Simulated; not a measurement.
# Te2Mo (P2_1/m): a series of runs, part 2 of 2

The steps go on from the part before.

## Step 3: Single point, RPBE+D3(BJ), 24.29 Å³/atom (volume scaled by 0.96)

Contents of input.yaml:

```yaml
crystal:
  lattice:
    - [6.2444489722, 0.0, 0.0]
    - [0.0, 3.4221158743, 0.0]
    - [-0.9339986171, 0.0, 13.6407411037]
  atoms:
    - { symbol: Te, position: [0.9437, 0.75, 0.6045] }
    - { symbol: Te, position: [0.0563, 0.25, 0.3955] }
    - { symbol: Te, position: [0.903, 0.25, 0.8514] }
    - { symbol: Te, position: [0.097, 0.75, 0.1486] }
    - { symbol: Te, position: [0.4112, 0.75, 0.8955] }
    - { symbol: Te, position: [0.5888, 0.25, 0.1045] }
    - { symbol: Te, position: [0.4432, 0.25, 0.6484] }
    - { symbol: Te, position: [0.5568, 0.75, 0.3516] }
    - { symbol: Mo, position: [0.8167, 0.75, 0.9926] }
    - { symbol: Mo, position: [0.1833, 0.25, 0.0074] }
    - { symbol: Mo, position: [0.6819, 0.25, 0.4934] }
    - { symbol: Mo, position: [0.3181, 0.75, 0.5066] }
hamiltonian:
  xc: rpbe
  pseudopotentials: { kind: paw }
  dispersion: d3bj
kpoints:
  mp_grid: { grid: [4, 8, 2] }
scf:
  occupations: { method: fermi_dirac, width: 0.05 }
output:
  forces: true
  stress: true
  eigenvalues: true
  write_density: true
  write_potential: true
  elf: true
  volumetric_format: npy
```

Potentials or basis: built-in PAW.

Run with:

```console
> dft run input.yaml --threads 2 --pin off --max-ram 5120MiB --backend cpu --events-out ev --progress --plain --runs-dir out
```

Run time: 21 s. Hardware: 2 threads of Intel Xeon 6975P-C (Granite Rapids), shared host; peak memory 1.1 GiB.

The run converged. Its results:

```
Free energy            : -75798.5388 eV
Pressure               : -14.5 GPa
Largest force          : 0.555 eV/Å
Band gap on the k mesh : none (metal or under the smearing width)
```

Caveat: pairwise dispersion overbinds metals, which lowers pressure and volume; the PAW data sets come from PBE, with cores solved anew for the run's functional, which leaves a small shift of forces and pressure.

## Step 4: Single point, RPBE+D3(BJ), 24.80 Å³/atom (volume scaled by 0.98)

input.yaml, as its differences from that of step 3:

```diff
@@ -2,5 +2,5 @@
   lattice:
-    - [6.2444489722, 0.0, 0.0]
-    - [0.0, 3.4221158743, 0.0]
-    - [-0.9339986171, 0.0, 13.6407411037]
+    - [6.2875154984, 0.0, 0.0]
+    - [0.0, 3.4457174193, 0.0]
+    - [-0.9404401904, 0.0, 13.7348181532]
   atoms:
@@ -30,5 +30 @@
   eigenvalues: true
-  write_density: true
-  write_potential: true
-  elf: true
-  volumetric_format: npy
```

Run with:

```console
> dft run input.yaml --threads 2 --pin off --max-ram 5120MiB --backend cpu --events-out ev --progress --plain --runs-dir out
```

It took 15 s on 2 threads of Intel Xeon 6975P-C (Granite Rapids), shared host; peak memory 1.1 GiB.

The run converged. Its results:

| Quantity | Value |
| --- | --- |
| Free energy | -75797.9571 eV |
| Pressure | -16.1 GPa |
| Largest force | 0.742 eV/Å |
| Band gap on the k mesh | none (metal or under the smearing width) |

Caveat: pairwise dispersion overbinds metals, which lowers pressure and volume; the PAW data sets come from PBE, with cores solved anew for the run's functional, which leaves a small shift of forces and pressure.

## Step 5: Single point, RPBE+D3(BJ), 25.30 Å³/atom

input.yaml, as its differences from that of step 4:

```diff
@@ -2,5 +2,5 @@
   lattice:
-    - [6.2875154984, 0.0, 0.0]
-    - [0.0, 3.4457174193, 0.0]
-    - [-0.9404401904, 0.0, 13.7348181532]
+    - [6.33, 0.0, 0.0]
+    - [0.0, 3.469, 0.0]
+    - [-0.9467947088, 0.0, 13.8276237937]
   atoms:
```

Run with:

```console
> dft run input.yaml --threads 2 --pin off --max-ram 5120MiB --backend cpu --events-out ev --progress --plain --runs-dir out
```

Wall time 15 s (2 threads of Intel Xeon 6975P-C (Granite Rapids), shared host); peak memory 1.1 GiB.

It converged, with:

```yaml
Free_energy: -75797.3187 eV
Pressure: -17.5 GPa
Largest_force: 0.919 eV/Å
Band_gap_on_the_k_mesh: none (metal or under the smearing width)
```

Caveat: pairwise dispersion overbinds metals, which lowers pressure and volume; the PAW data sets come from PBE, with cores solved anew for the run's functional, which leaves a small shift of forces and pressure.

## Step 6: Single point, RPBE+D3(BJ), 25.81 Å³/atom (volume scaled by 1.02)

input.yaml, as its differences from that of step 5:

```diff
@@ -2,5 +2,5 @@
   lattice:
-    - [6.33, 0.0, 0.0]
-    - [0.0, 3.469, 0.0]
-    - [-0.9467947088, 0.0, 13.8276237937]
+    - [6.3719217515, 0.0, 0.0]
+    - [0.0, 3.4919741795, 0.0]
+    - [-0.9530650552, 0.0, 13.91920013]
   atoms:
```

Potentials or basis: built-in PAW.

Run with:

```console
> dft run input.yaml --threads 2 --pin off --max-ram 5120MiB --backend cpu --events-out ev --progress --plain --runs-dir out
```

Run time: 17 s. Hardware: 2 threads of Intel Xeon 6975P-C (Granite Rapids), shared host; peak memory 1.1 GiB.

The run converged. Its results:

- Free energy: -75796.6307 eV
- Pressure: -18.7 GPa
- Largest force: 1.085 eV/Å
- Band gap on the k mesh: none (metal or under the smearing width)

Caveat: pairwise dispersion overbinds metals, which lowers pressure and volume; the PAW data sets come from PBE, with cores solved anew for the run's functional, which leaves a small shift of forces and pressure; forces of over 1 eV/Å show positions far from the minimum, so gaps and moduli don't describe the material at rest.

## Step 7: Single point, RPBE+D3(BJ), 26.32 Å³/atom (volume scaled by 1.04)

input.yaml, as its differences from that of step 6:

```diff
@@ -2,5 +2,5 @@
   lattice:
-    - [6.3719217515, 0.0, 0.0]
-    - [0.0, 3.4919741795, 0.0]
-    - [-0.9530650552, 0.0, 13.91920013]
+    - [6.4132990262, 0.0, 0.0]
+    - [0.0, 3.5146499719, 0.0]
+    - [-0.9592539627, 0.0, 14.0095870791]
   atoms:
```

Run with:

```console
> dft run input.yaml --threads 2 --pin off --max-ram 5120MiB --backend cpu --events-out ev --progress --plain --runs-dir out
```

It took 15 s on 2 threads of Intel Xeon 6975P-C (Granite Rapids), shared host; peak memory 1.2 GiB.

The run converged. Its results:

- Free energy: -75795.8998 eV
- Pressure: -19.8 GPa
- Largest force: 1.303 eV/Å
- Band gap on the k mesh: none (metal or under the smearing width)

Caveat: pairwise dispersion overbinds metals, which lowers pressure and volume; the PAW data sets come from PBE, with cores solved anew for the run's functional, which leaves a small shift of forces and pressure; forces of over 1 eV/Å show positions far from the minimum, so gaps and moduli don't describe the material at rest.

## Step 8: Single point, RPBE+D3(BJ), 26.82 Å³/atom (volume scaled by 1.06)

input.yaml, as its differences from that of step 7:

```diff
@@ -2,5 +2,5 @@
   lattice:
-    - [6.4132990262, 0.0, 0.0]
-    - [0.0, 3.5146499719, 0.0]
-    - [-0.9592539627, 0.0, 14.0095870791]
+    - [6.4541491659, 0.0, 0.0]
+    - [0.0, 3.537036881, 0.0]
+    - [-0.9653640253, 0.0, 14.0988225237]
   atoms:
```

Run with:

```console
> dft run input.yaml --threads 2 --pin off --max-ram 5120MiB --backend cpu --events-out ev --progress --plain --runs-dir out
```

Wall time 17 s (2 threads of Intel Xeon 6975P-C (Granite Rapids), shared host); peak memory 1.2 GiB.

It converged, with:

| Item | Value |
| --- | --- |
| Free energy | -75795.1315 eV |
| Pressure | -20.7 GPa |
| Largest force | 1.573 eV/Å |
| Band gap on the k mesh | none (metal or under the smearing width) |

Caveat: the PAW data sets come from PBE, with cores solved anew for the run's functional, which leaves a small shift of forces and pressure; forces of over 1 eV/Å show positions far from the minimum, so gaps and moduli don't describe the material at rest.

## Step 9: Equation of state, RPBE+D3(BJ)

Potentials or basis: built-in PAW.

This step only gathers the single runs of the series.

What came out:

```yaml
Equilibrium_volume: "21.41 Å³/atom (rough: see the caveat)"
Bulk_modulus_at_fixed_shape_and_positions: 154 GPa (rough)
```

Energy against volume, from the lowest point:
```
volume (Å³/atom)  energy (meV/atom)
          23.785               0.00
          24.291              43.07
          24.797              91.55
          25.303             144.75
          25.809             202.08
          26.315             262.99
          26.821             327.02
```

Caveat: the potentials were made for another functional, which shifts forces and pressure; the minimum lies near or beyond the end of the volumes run; the cell was scaled at fixed shape and fractional positions, which overstates the stiffness of a crystal with free parameters, most of all of layers and chains.
